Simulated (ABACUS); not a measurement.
Crystal: NbRu.

```
CELL_PARAMETERS angstrom
3.00000 0.00000 0.00000
0.00000 3.00000 0.00000
0.00000 0.00000 3.38000
ATOMIC_POSITIONS crystal
Ru 0.50000 0.50000 0.50000
Nb 0.00000 0.00000 0.00000
```

* Program: ABACUS 3.10.1
* Task: single point
* Functional: PBEsol
* Potentials or basis: PseudoDojo NC SR 0.4.1 PBEsol standard
* Cutoff: 1143 eV
* Density cutoff: 4572 eV
* Basis: plane waves
* k mesh: 9 × 9 × 8
* Occupations: fermi-dirac, width 0.05 eV
* Spin: no spin polarisation

On this cell: pressure 4.9 GPa; largest force under 0.003 eV/Å; band gap on the k mesh none (metal or under the smearing width).

The same run follows on a disturbed copy (atoms moved at random, drawn with an rms of 0.05 Å):

```
Ru Nb
1.0
     3.00000    0.00000    0.00000
     0.00000    3.00000    0.00000
     0.00000    0.00000    3.38000
Ru Nb
1 1
Direct
  0.49761 0.51163 0.51026
  0.98821 0.99685 0.99057
```

Task: What changes?

Result: The energy (extrapolated to zero smearing) moves by +7.9 meV/atom; pressure 5.5 GPa; largest force 0.379 eV/Å; band gap on the k mesh none (metal or under the smearing width).

Forces on the atoms (eV/Å):
```
Ru  -0.142 -0.221 -0.273
Nb   0.142  0.221  0.273
```

Stress tensor (GPa, compression positive):
```
6.30 0.04 0.03
0.04 6.08 0.05
0.03 0.05 4.01
```

Time and hardware: of two timed runs behind this (PBEsol single point; inputs of 2 atoms), the shorter took 12 s of wall time and the longer 38 s, on 4 MPI ranks of Intel Xeon 6975P-C (Granite Rapids). Launch command: `OMP_NUM_THREADS=1 mpirun -np 4 abacus > log`. The hosts were shared with other jobs.
